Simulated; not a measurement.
Run, Si3NiP4

input.yaml

```yaml
crystal:
  lattice:
    - [0.0, 5.183584, 0.0]
    - [5.183584, 0.0, 0.0]
    - [2.591792, 2.591792, -5.198855]
  atoms:
    - { symbol: Ni, position: [0.0, 0.0, 0.0] }
    - { symbol: Si, position: [0.5, 0.5, 0.0] }
    - { symbol: P, position: [0.6386, 0.1242, 0.2372] }
    - { symbol: P, position: [0.8758, 0.8758, 0.7628] }
    - { symbol: P, position: [0.1242, 0.6386, 0.2372] }
    - { symbol: P, position: [0.3614, 0.3614, 0.7628] }
    - { symbol: Si, position: [0.25, 0.75, 0.5] }
    - { symbol: Si, position: [0.75, 0.25, 0.5] }
  symmetry: { tolerance: 0.0003 }
kpoints:
  mp_grid: { grid: [7, 7, 7], shift: [0, 0, 0] }
  band_path:
    path:
      - [0.0, 0.0, 0.0]
      - [0.5, 0.5, 0.5]
      - [0.5, 0.5, 0.25]
      - [0.0, 0.5, 0.0]
      - [0.0, 0.0, 0.0]
      - [0.0, 0.0, -0.5]
      - [0.0, 0.37573327, -0.31213337]
      - [0.0, 0.62426673, 0.31213337]
      - [0.0, 0.0, 0.0]
      - [0.5, 0.5, 0.5]
      - [0.37573327, 0.62426673, 0.5]
    npoints: 6
magnetization:
  spin_polarized: false
scf:
  occupations: { method: fermi_dirac }
  lower_state_search: "off"
  max_iter: 200
hamiltonian:
  pseudopotentials: { kind: paw }
  xc: pbe
total_charge: -1
basis:
  ecutwfc: 420
  fft_grid_basis: typed
output:
  forces: true
  stress: true
  eigenvalues: true
  bader: true
  populations: true
  elf: true
  write_potential: true
  volumetric_format: npy
  dos:
    e_range: [-12, 8]
    de: 0.05
    projected: { site_lists: { Ni: [Ni], P: [P], Si: [Si] } }
checkpoint:
  read: saved_state
```

The saved state is an earlier solution for the same cell, perhaps on another mesh. 

Excerpt of what it printed:

```
SCF iter   1: F=—  Δρ=1.84e-3  dr2=1.98e-3
SCF iter   2: F=—  Δρ=9.72e-4  dr2=6.91e-4
SCF iter   3: F=—  Δρ=1.60e-4  dr2=3.90e-5
SCF iter   4: F=—  Δρ=9.52e-5  dr2=1.19e-5
SCF iter   5: F=—  Δρ=2.75e-5  dr2=1.25e-6
SCF iter   6: F=-10762.6159 eV  Δρ=5.11e-6  dr2=5.91e-8
Free energy (F): -10762.6159 eV
Harris-Foulkes:  -10762.6159 eV  (|F-HF|=1.06e-8)
Internal energy: -10762.5211 eV  (E = F + TS)
E sigma→0 (E₀):  -10762.5685 eV
Entropy (-TS):   -0.0949 eV (-11.858 meV/atom)
Fermi energy:    9.5509 eV
--- Per-component energies (eV) ---
  E_band       = -378.7401
  E_kinetic    = 710.2798
  E_local      = -6234.3834  (includes V_loc(G=0)·N_el)
  E_nonlocal   = 851.7545
  E_hartree    = 2685.8652
  E_xc         = -510.4815
  E_vxc        = -511.2048  (∫ρ·V_xc dr)
  E_paw        = -5447.7899  (= ΣΔE_a)
  E_vpaw       = -566.9158  (= ΣTr[D̂ρ^β])
  E_aug_tail   = 0.0006  (compensation charges beyond the density's cutoff)
  E_ewald      = -2817.7663
  E_smearing   = -0.0949  (= −TS)
  E_deformation_potential = -14.5257  (in the stress; not in F)
--- Forces (eV/Å), atoms counted from 1 ---
  atom   1  Ni     0.0000     0.0000     0.0000
  atom   2  Si     0.0000     0.0000     0.0000
  atom   3  P     -0.0584     0.0584    -0.1212
  atom   4  P      0.0584     0.0584     0.1212
  atom   5  P      0.0584    -0.0584    -0.1212
  atom   6  P     -0.0584    -0.0584     0.1212
  atom   7  Si     0.0000     0.0000     0.0000
  atom   8  Si     0.0000     0.0000     0.0000
--- Stress (GPa, compression-positive) ---
       -0.2864       0.0000       0.0000
        0.0000      -0.2864       0.0000
        0.0000       0.0000      -1.8412
  P = ⅓ Tr σ = -0.8047 GPa (-8.047 kbar)
--- Löwdin populations: 8 sites ---
  site symbol       q [e]
     0     Ni     17.6221
     1     Si      3.8169
     2      P      5.2095
     3      P      5.2095
     4      P      5.2095
     5      P      5.2095
     6     Si      3.8687
     7     Si      3.8687
  spilling = 0.0193 (of n_electrons = 51.0000)
```

Origin: a database entry at a rescaled volume. Caveats: no spin polarisation, so a magnetic state may lie lower; charged cell with a uniform background.

Run time: the run behind this (8 atoms in its input) took 2 min (wall time) on one thread (processor not recorded). The program was a development build.
